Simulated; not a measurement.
## MoPt under changes of volume

One of the cells (15.605 Å³/atom); the others are scaled copies at fixed shape and fractional positions:

```xyz
2
Lattice="2.8215 0.0000 0.0000 -1.4107 2.4435 0.0000 0.0000 0.0000 4.5271" Properties=species:S:1:pos:R:3 pbc="T T T"
Pt    0.0000    1.6290    2.2635
Mo    1.4107    0.8145    0.0000
```

The cell comes from a database or a generator and needn't be the stable form of this composition.

* Program: an electronic-structure code
* Functional: PBEsol
* Potentials or basis: JTH PAW
* Cutoff: 1800 eV (not typed: the program's choice for these potentials)
* k mesh: 11 × 11 × 6
* Occupations: fermi-dirac, width 0.05 eV
* Spin: no spin polarisation

```tsv
volume (Å³/atom)	energy over the lowest point (meV/atom)	pressure (GPa)
14.669	7.87	7.5
14.981	0.00	0.8
15.293	4.34	-5.1
15.605	19.49	-10.3
15.917	44.22	-14.9
16.230	77.42	-19.0
16.542	?	?
```

Question: What does the run at 16.542 Å³/atom give?

Answer: Energy over the lowest point 118.10 meV/atom; pressure -22.6 GPa.

Worked out: A Birch-Murnaghan fit of order 3 (a polynomial in V^(-2/3)) to the other rows has its minimum at 15.02 Å³/atom with B0 = V·E''(V) = 298 GPa and B' = 5.0 at fixed shape and positions, which overstates the stiffness. It gives 117.97 meV/atom at 16.542 Å³/atom, against the run's 118.10, and -dE/dV = -22.6 GPa, against -22.6.

Energies are extrapolated to zero smearing.

Run times: 7 timed runs behind this (PBEsol single point; inputs of 2 atoms) took 11 to 20 s of wall time each (median 12 s), on 2 threads of Arm Neoverse V2. Launch command: `dft run input.yaml --threads 2 --pin off --max-ram 5632MiB --backend cpu --events-out ev --progress --plain --runs-dir out`. The hosts were shared with other jobs. The program was a development build.
